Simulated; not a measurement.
**EuAs2Pd2: As vacancy**

Computed with a plane-wave PAW code (scalar-relativistic, PAW set soft_2): PBE, collinear spin, 420 eV cutoff, k-mesh 4×4×2 shifted by half a step.

The relaxed host crystal (no gap at this level of theory):

```xyz
5
Lattice="4.3536 0.0102 -0.0031 0.0003 4.3535 -0.0022 -2.1753 -2.1818 5.2028" Properties=species:S:1:pos:R:3 pbc="T T T"
As    1.0902    3.2690    1.3339
As    1.0884   -1.0871    3.8636
Eu   -1.0875    1.0858    2.6003
Pd    1.0897    1.0910    5.1986
Pd    1.0889    1.0909   -0.0010
```

Supercell of 20 atoms, rows of the matrix [[1,-1,0],[-1,-1,0],[-1,-1,-2]] times the cell vectors; As vacancy at (0.379, 0.879, 0.257) in fractions of the cell above. Atoms are relaxed at the host's cell, from a start shaken by 0.05 Å near the defect. The cell loses 1 of its 8 As, so this is a heavily defective crystal.

How does the lattice relax around the defect?

Distances from the empty As site (Å), by shell of the perfect crystal:

```
shell  perfect crystal  relaxed, charge 0
 1 As             2.53               2.26
 4 Pd             2.55               2.63
```

```json
{"charge": "0", "moment of the cell (μB)": "27.37", "gap of the cell on the mesh (eV)": "0.00"}
```

At charge 0 the unpaired electrons sit on atoms with moments (μB): 4 Eu of 6.73.

Formation energy of the neutral defect: 1.89 eV, taking atoms from and to the elements' standard states (no corrections for gases), so it belongs to those chemical potentials alone.

Caveats: 4f shell without a U, which puts 4f levels too near the Fermi level; open f or d shells may hold a state above the lowest; small supercell, so energies and levels can be off by tenths of an eV; one random start near the defect, so other minima are possible.

Wall time of the runs, where recorded: PBE single point (20 atoms), 1.8 min; PBE cell relaxation (5 atoms), 3.2 min; PBE relaxation (19 atoms), 24 min. They ran on 8 threads of Arm Neoverse N1. Launch command: `dft run input.yaml --threads 8 --pin off --max-ram 14336MiB --backend cpu --events-out ev --progress --plain --runs-dir out`. The times give a sense of scale, and aren't a controlled comparison. The machines were shared, and the program was a development build.
